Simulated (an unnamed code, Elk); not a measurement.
**Deep levels in LaMg3**

```
La Mg
1.0
     0.00000    3.74650    3.74650
     3.74650    0.00000    3.74650
     3.74650    3.74650    0.00000
La Mg
1 3
Direct
  0.00000 0.00000 0.00000
  0.50000 0.50000 0.50000
  0.25000 0.25000 0.25000
  0.75000 0.75000 0.75000
```

Atoms are numbered in the order listed.

The cell is COD entry 1522791, as deposited and not checked against the literature; nothing was relaxed. It is an old determination, and later ones may differ.

Method: Elk 11.2.3 with local patches, DFT, PBE, all-electron APW+lo, Dirac cores, scalar-relativistic bands.

Settings: a Γ-centred 7×7×7 k mesh, Fermi–Dirac smearing of 0.0816 eV, R·Kmax = 8 on the mean sphere radius, lmax = 10, no spin polarisation; local orbitals for empty d or f shells were added to the species files; the unnamed code's LAPW agrees with Elk's plain run of this crystal in finding no gap (where the two part, Elk's levels and gaps are left out).

Levels are Kohn–Sham eigenvalues in eV below the Fermi level. Cores are solved by the Dirac equation on point nuclei, without Breit or QED terms; the bands are scalar-relativistic. These are initial-state values: measured binding energies are usually larger (except deep s levels of the heaviest atoms), while splittings and shifts carry over better.

La1 (sphere radius 2.80 bohr, 54.63 e inside): 1s 38713.8, 2s 6155.0, 2p1/2 5804.2, 2p3/2 5391.1, 3s 1311.49, 3p1/2 1163.65, 3p3/2 1083.13, 3d3/2 824.31, 3d5/2 807.09, 4s 259.82, 4p1/2 205.43, 4p3/2 188.32, 4d3/2 99.20, 4d5/2 96.23
Mg2 (sphere radius 2.20 bohr, 10.45 e inside): 1s 1255.38
Mg3 (sphere radius 2.20 bohr, 10.50 e inside): 1s 1255.35

Q: What are the spin–orbit splittings of the core shells of La1?

A: 2p 413.1 eV, 3p 80.5 eV, 3d 17.2 eV, 4p 17.1 eV, 4d 3.0 eV.

Wall time of the runs with 4 atoms in the input: unnamed code, 43 s on one thread (processor not recorded). Some hosts were shared with other jobs. The unnamed code was a development build.
